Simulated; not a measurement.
This script for an equation of state with a fit of ZrMo2, space group Fd-3m with the Python package of the program (0.2.0) holds a mistake.

The script, `run_eos.py`:
```python
import logging
import sys

import dft as az
import numpy as np
from scipy.optimize import curve_fit

logging.basicConfig(stream=sys.stdout, format='%(name)s: %(message)s')
logger = logging.getLogger('zrmo2')
logger.setLevel(logging.INFO)

FUNCTIONAL = 'pbesol'
CUTOFF_EV = 450
FILLING = 'fixed'
MAX_ITERATIONS = 55
MESH = (5, 5, 5)

VECTORS = np.array([
    [0.0, 3.79, 3.79],
    [3.79, 0.0, 3.79],
    [3.79, 3.79, 0.0],
])
SITES = [
    ('Zr', (0.0, 0.0, 0.0)),
    ('Zr', (0.25, 0.25, 0.25)),
    ('Mo', (0.625, 0.625, 0.625)),
    ('Mo', (0.125, 0.625, 0.625)),
    ('Mo', (0.625, 0.625, 0.125)),
    ('Mo', (0.625, 0.125, 0.625)),
]


def on_lattice(cell):
    crystal = az.Crystal(lattice=az.Lattice.of(cell))
    for symbol, position in SITES:
        crystal = crystal.atom(symbol, position)
    return crystal

def vinet(v, e0, v0, b0, b1):
    eta = (v / v0) ** (1 / 3)
    return e0 + 2 * b0 * v0 / (b1 - 1) ** 2 * (2 - (5 + 3 * b1 * (eta - 1) - 3 * eta) * np.exp(-1.5 * (b1 - 1) * (eta - 1)))

volumes, energies = [], []
for scale in np.linspace(0.9, 1.1, 9):
    cell = VECTORS * scale ** (1 / 3)
    calculation = (
        on_lattice(cell).calculation()
        .functional(FUNCTIONAL)
        .basis(CUTOFF_EV)
        .occupations(FILLING)
        .scf(max_iterations=MAX_ITERATIONS)
        .kpoints(*MESH)
    )
    r = calculation.run(threads=1).report
    volumes.append(abs(np.linalg.det(cell)) / len(SITES))
    energies.append(r['free_energy_ev'] / len(SITES))
    logger.info(f'V = {volumes[-1]:8.4f} A^3/atom  F = {energies[-1]:.5f} eV/atom')

guess = (min(energies), volumes[int(np.argmin(energies))], 0.5, 4.5)
(e0, v0, b0, b1), _ = curve_fit(vinet, np.array(volumes), np.array(energies), p0=guess, maxfev=20000)
logger.info(f'Vinet fit: V0 = {v0:.4f} A^3/atom, B0 = {160.21766 * b0:.1f} GPa, B1 = {b1:.2f}')
print('largest residual', round(1000 * float(np.abs(vinet(np.array(volumes), e0, v0, b0, b1) - energies).max()), 3), 'meV/atom')
```

```console
$ python run_eos.py
RunWarning: iter 1: σ=0 fill of 40 bands saw a band overlap (occupied 20.7127 eV > unoccupied 19.4184 eV) — on an unconverged iterate often a transient of an unconverged empty band; one that stands at the close is told there (band_overlap_at_count); if the run fails to converge, the spectrum is likely genuinely [...]
RunWarning: a fill by count may have filled part of one level: at k-index 3 the highest filled band, 20.462257 eV, and the lowest empty band, 20.462257 eV, stand 3.197e-14 eV apart, within the solve's uncertainty, 3.162e-4 eV. If they are one level, whatever splits it, however little, can move the result. A smearing [...]
RunWarning: the bands overlap at the fill by count (40 filled at each k-point of a channel): the highest filled level, 20.717287 eV at k-index 1, stands 1.3414 eV over the lowest empty one, 19.375910 eV at k-index 8, so that a fill of the lowest levels lies lower and no gap is reported. A metal, or a carrier in a [...]
zrmo2: V =  16.3320 A^3/atom  F = -4641.13468 eV/atom
zrmo2: V =  16.7856 A^3/atom  F = -4641.18602 eV/atom
zrmo2: V =  17.2393 A^3/atom  F = -4641.21966 eV/atom
zrmo2: V =  17.6930 A^3/atom  F = -4641.23599 eV/atom
zrmo2: V =  18.1466 A^3/atom  F = -4641.23691 eV/atom
zrmo2: V =  18.6003 A^3/atom  F = -4641.22420 eV/atom
zrmo2: V =  19.0540 A^3/atom  F = -4641.19945 eV/atom
zrmo2: V =  19.5076 A^3/atom  F = -4641.16407 eV/atom
zrmo2: V =  19.9613 A^3/atom  F = -4641.11933 eV/atom
zrmo2: Vinet fit: V0 = 17.9496 A^3/atom, B0 = 198.2 GPa, B1 = 3.46
largest residual 0.497 meV/atom
```
(Warnings from the package without file and line, shortened, repeats left out.)

No error stopped it. What is wrong with the input all the same?

The fault: fixed occupations, though the bands overlap at this level of theory. Mended:

```diff
--- before
+++ after
@@ -13,3 +13,4 @@
 CUTOFF_EV = 450
-FILLING = 'fixed'
+FILLING = 'Gaussian'
+WIDTH_EV = 0.15
 MAX_ITERATIONS = 55
@@ -49,3 +50,3 @@
         .basis(CUTOFF_EV)
-        .occupations(FILLING)
+        .occupations(FILLING, width=WIDTH_EV)
         .scf(max_iterations=MAX_ITERATIONS)
```

After the fix:

`python run_eos.py` gives:
```text
zrmo2: V =  16.3320 A^3/atom  F = -4641.22984 eV/atom
zrmo2: V =  16.7856 A^3/atom  F = -4641.27824 eV/atom
zrmo2: V =  17.2393 A^3/atom  F = -4641.30723 eV/atom
zrmo2: V =  17.6930 A^3/atom  F = -4641.31905 eV/atom
zrmo2: V =  18.1466 A^3/atom  F = -4641.31574 eV/atom
zrmo2: V =  18.6003 A^3/atom  F = -4641.29907 eV/atom
zrmo2: V =  19.0540 A^3/atom  F = -4641.27063 eV/atom
zrmo2: V =  19.5076 A^3/atom  F = -4641.23184 eV/atom
zrmo2: V =  19.9613 A^3/atom  F = -4641.18395 eV/atom
zrmo2: Vinet fit: V0 = 17.8130 A^3/atom, B0 = 202.7 GPa, B1 = 3.93
largest residual 0.014 meV/atom
```

Notes:
- Total energies depend on the potentials; only differences at equal settings carry meaning.
- No spin polarisation was allowed.
- Shape and fractional positions are held along the curve, so the bulk modulus is an upper value where they are free to relax.
- The mesh is modest for a metal, so energies can be off by several to tens of meV an atom and pressures by half a GPa or more; differences at equal mesh fare better.
- The starting cell is as deposited in a crystallographic database; the results hold for this polymorph, which needn't be the stable one.
- Finished in 15 s on 1 thread of Intel(R) Xeon(R) Platinum 8488C (Sapphire Rapids), with other jobs on the host, peak memory 0.53 GiB.
